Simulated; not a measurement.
# SiO$_{2}$ (P3_121), work and stress of cleavage

These are results of DFT PBE, scalar-relativistic, plane waves, PAW, not measurements. Settings: plane waves to 420 eV, k-mesh 5×5×2 (Γ-centred), Gaussian smearing 0.05 eV. No spin polarisation. Energies are free energies at this smearing, counted from the undisturbed cell; pressure is positive in compression.

Reference structure (relaxed at this level):

```
Si O
1.0
     0.00000    5.01810    0.00000
    -4.34600    2.50905   -0.00010
     0.00024    0.00000   11.01469
Si O
6 12
Direct
  0.00012 0.52375 0.69853
  0.00012 0.52375 0.19853
  0.47632 0.00000 0.86520
  0.47632 0.00000 0.36520
  0.52388 0.47625 0.03187
  0.52388 0.47625 0.53187
  0.58566 0.15817 0.96811
  0.58566 0.15817 0.46811
  0.41448 0.74375 0.92896
  0.41448 0.74375 0.42896
  0.15823 0.25625 0.80144
  0.15823 0.25625 0.30144
  0.25643 0.58558 0.63481
  0.25643 0.58558 0.13481
  0.74383 0.84183 0.76229
  0.74383 0.84183 0.26229
  0.84201 0.41442 0.09559
  0.84201 0.41442 0.59559
```

The cut lies on the cell's a–b face, a (0 0 1) plane (indices in the standard cell, whose axes needn't be the Cartesian ones shown) of area 21.81 Å², between layers 0.70 Å apart. Vector c is lengthened by d along the normal with the atoms' Cartesian places fixed: one unrelaxed cut a cell. The traction is positive where the two halves pull on each other.

| d (Å) | energy (J/m²) | traction (GPa) |
| --- | --- | --- |
| -0.30 | 1.07 | -75.3 |
| -0.15 | 0.25 | -34.7 |
| 0.00 | 0.00 | 0.0 |
| 0.25 | 0.55 | 40.1 |
| 0.50 | 1.83 | 59.1 |
| 0.75 | 3.37 | 61.9 |
| 1.00 | 4.83 | 53.4 |
| 1.50 | 6.58 | 17.7 |
| 2.00 | 7.07 | 4.8 |
| 3.00 | 7.28 | 0.9 |
| 4.50 | 7.36 | 0.3 |
| 6.00 | 7.39 | 0.1 |

What are the work of separation and the cleavage stress, and do they fit the universal binding curve?

The energy levels off near W ≈ 7.39 J/m² (the traction is down to 0.1 GPa), the energy of the two unrelaxed faces, 3.69 J/m² each on average. The largest sampled traction is 61.9 GPa at d = 0.75 Å, and a parabola through it and its two neighbours peaks at σ_max ≈ 62.3 GPa, d ≈ 0.69 Å. The curve E = W[1 − (1 + d/ℓ)exp(−d/ℓ)] peaks in traction at d = ℓ with σ_max = W/(eℓ); with 1 J/m² per Å = 10 GPa this W and σ_max give ℓ = 0.44 Å. A parabola through that curve at the same three d peaks at -0.07 Å, against 0.69 Å here, so the traction peaks further out than on that curve. The cut parts unlike faces (O and Si); in an ionic crystal that makes them polar, and the energy then depends on the thickness of the slab. Real crystals break at far lower stress, because cracks concentrate it, and on the plane of lowest W, which needn't be this one.

The cut is rigid; relaxing the faces lowers these energies and usually the stresses.

The gap closes along the scan, which can put kinks into the curve.

Cost: 12 runs of about 5.7 core-minutes in all, on Intel Xeon 6975P-C (Granite Rapids) (shared hosts).